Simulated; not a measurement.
# YB2: frozen-core PAW against all-electron methods

```
Y B
1.0
     3.30420    0.00000    0.00000
    -1.65210    2.86152    0.00000
     0.00000    0.00000    3.84650
Y B
1 2
Direct
  0.00000 0.00000 0.00000
  0.33333 0.66667 0.50000
  0.66667 0.33333 0.50000
```

Atoms are numbered in the order listed.

The cell is COD entry 1510853, as deposited and not checked against the literature; nothing was relaxed.

Spin polarisation is left out, and whether a magnetic state lies lower isn't shown here.

All numbers are computed: DFT, PBE, PAW with the program's default frozen-core files, scalar-relativistic; DFT, PBE, all-electron LAPW, scalar-relativistic.

For PAW: a Γ-centred 11×11×9 k mesh, Fermi–Dirac smearing of 0.03 eV, cutoff 420 eV, no spin polarisation. LAPW targets a basis error of 1 meV/atom. The runs share mesh, smearing and spin set-up. Plane-wave (PAW) pressures include the program's estimate of the Pulay term.

Stress and pressure are positive in compression.

Levels count from the Fermi level.

```
                      quantity     PAW    LAPW
                pressure (GPa)   -0.32   -0.32
               stress xx (GPa)   -0.78   -0.79
               stress zz (GPa)    0.61    0.62
highest filled level at L (eV)  -0.493  -0.494
  lowest empty level at L (eV)   4.676   4.678
highest filled level at K (eV)  -0.809  -0.809
  lowest empty level at K (eV)   3.196   3.197
highest filled level at Γ (eV)  -0.614  -0.614
  lowest empty level at Γ (eV)   5.161   5.167
```

Time and hardware: of two timed runs behind this (inputs of 3 atoms), the shorter took 19 s of wall time and the longer 25 s, on one thread of Arm Neoverse V1. Launch command: `dft run input.yaml --threads 1 --pin off --max-ram 4096MiB --backend cpu --events-out ev --progress --plain --runs-dir out`. The hosts were shared, so the times are rough. The program was a development build.
